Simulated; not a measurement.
**KBr: Ti on a K site**

The calculation used DFT PBE, scalar-relativistic, plane waves, PAW. Run with 420 eV cutoff, 2×2×2 k-mesh, shifted by half a step, Gaussian smearing of 0.01 eV, collinear spin.

Host crystal, relaxed:

```
K Br
1.0
     0.00000    3.34997    3.34997
     3.34997    0.00000    3.34997
     3.34997    3.34997    0.00000
K Br
1 1
Direct
  0.00000 0.00000 0.00000
  0.50000 0.50000 0.50000
```

Supercell of 32 atoms, rows in host cell vectors: -1 -1 -1; -1 -1 3; -1 3 -1. Atoms relax at the host's cell, keeping the symmetry that the supercell leaves at the site. The cell is small, so energies carry finite-size errors of tenths of an eV. The host's Kohn–Sham gap is 4.32 eV.

Defect: Ti on a K site, charge -1.

Command:

```bash
dft run input.yaml --threads 4 --pin off --max-ram 6144MiB --backend cpu --events-out ev --progress --plain --runs-dir out
```

The input:

```yaml
crystal:
  lattice:
    - [-6.6999343902, -6.6999343902, -6.6999343902]
    - [6.6999343902, 6.6999343902, -6.6999343902]
    - [6.6999343902, -6.6999343902, 6.6999343902]
  atoms:
    - { symbol: Ti, position: [0.25, 0.5, 0.25], spin: 2.0 }
    - { symbol: K, position: [0.25, 0.2538497731, 0.4961502269] }
    - { symbol: K, position: [0.0038497731, 0.5, 0.4961502269] }
    - { symbol: K, position: [0.25, 0.0, 0.75] }
    - { symbol: K, position: [0.0038497731, 0.2538497731, 0.7576995461] }
    - { symbol: K, position: [0.75, 0.5, 0.75] }
    - { symbol: K, position: [0.25, 0.7461502269, 0.0038497731] }
    - { symbol: K, position: [1.0038497731, 0.0076995461, 0.0038497731] }
    - { symbol: K, position: [0.7576995461, 0.2538497731, 0.0038497731] }
    - { symbol: K, position: [0.4961502269, 0.5, 0.0038497731] }
    - { symbol: K, position: [0.0038497731, 0.7461502269, 0.25] }
    - { symbol: K, position: [0.75, 0.0, 0.25] }
    - { symbol: K, position: [0.4961502269, 0.2538497731, 0.25] }
    - { symbol: K, position: [0.7423004539, 0.7461502269, 0.4961502269] }
    - { symbol: K, position: [0.4961502269, -0.0076995461, 0.4961502269] }
    - { symbol: K, position: [0.4961502269, 0.7461502269, 0.7423004539] }
    - { symbol: Br, position: [0.25, 0.7200350776, 0.4700350776] }
    - { symbol: Br, position: [0.25, 0.5, 0.75] }
    - { symbol: Br, position: [0.0, 0.75, 0.75] }
    - { symbol: Br, position: [0.25, 0.2799649224, 0.0299649224] }
    - { symbol: Br, position: [0.0299649224, 0.5, 0.0299649224] }
    - { symbol: Br, position: [0.75, 0.75, 0.0] }
    - { symbol: Br, position: [0.25, 0.0, 0.25] }
    - { symbol: Br, position: [0.0299649224, 0.2799649224, 0.25] }
    - { symbol: Br, position: [0.75, 0.5, 0.25] }
    - { symbol: Br, position: [0.4700350776, 0.7200350776, 0.25] }
    - { symbol: Br, position: [0.0, 0.0, 0.5] }
    - { symbol: Br, position: [0.75, 0.25, 0.5] }
    - { symbol: Br, position: [0.4700350776, 0.5, 0.4700350776] }
    - { symbol: Br, position: [0.75, 0.0, 0.75] }
    - { symbol: Br, position: [0.5, 0.25, 0.75] }
    - { symbol: Br, position: [0.5, 0.0, 0.0] }
  host:
    lattice:
      - [0.0, 3.3499671951, 3.3499671951]
      - [3.3499671951, 0.0, 3.3499671951]
      - [3.3499671951, 3.3499671951, 0.0]
    atoms:
      - { symbol: K, position: [0.0, 0.0, 0.0] }
      - { symbol: Br, position: [0.5, 0.5, 0.5] }
total_charge: -1
basis:
  ecutwfc: 420
  xc_grid: 2
kpoints:
  mp_grid: { grid: [2, 2, 2], shift: [0.5, 0.5, 0.5] }
hamiltonian:
  xc: pbe
scf:
  occupations: { method: gaussian, width: 0.01 }
output:
  forces: true
  stress: false
  eigenvalues: true
  populations: true
  charged_corrections:
    defect_position: [0.25, 0.5, 0.25]
    epsilon: [[5.6559, 0.0, 0.0], [0.0, 5.6559, 0.0], [0.0, 0.0, 5.6559]]
  write_density: true
  write_potential: true
  elf: true
  volumetric_format: npy
magnetization:
  spin_polarized: true
relax:
  adjacent_minimum: "off"
  f_tol: 0.025
  max_steps: 45
```

From the output:

```
Warning: RAYON_NUM_THREADS=4 ignored (pool sized by the plan → 4); use --threads N
Crystal: 32 atoms, lattice volume = 1203.017 Å³
Basis set: ecut = 420 eV, 23455 PW (Γ), exchange–correlation on 160×160×160 points (8 copies of the dense FFT grid, shifted against one another)
Bands: 163, of which v1, the nominal top of the filled ones, is band 130 counted from 1 (129 counted from 0)
Symmetry: 48 space group operations
Space group: Im-3m (ITA 229), of the structure as read, at distance tolerance 1.1e-4 Å
k-points: 2 of 8
relax step   1: F+E_penalty+E_count = -70144.19982246 eV  Δ(F+E_penalty+E_count) = +0.000e0 eV  max|allowed force component| = 1.474e-2 eV/Å  Δτ_max = 0.0000 Å
relax step   2: F+E_penalty+E_count = -70144.19982329 eV  Δ(F+E_penalty+E_count) = -8.326e-7 eV  max|allowed force component| = 1.453e-2 eV/Å  Δτ_max = 0.0000 Å
SCF converged after 4 iterations
Free energy (F): -70144.199823 eV
E sigma→0 (E₀):  -70144.197885 eV
Fermi energy:    5.373502 eV
```

The relaxation gained 0.00 eV in 2 steps. The run took 45 s on 4 threads of Arm Neoverse V2, on a shared host, peak memory 3.3 GiB.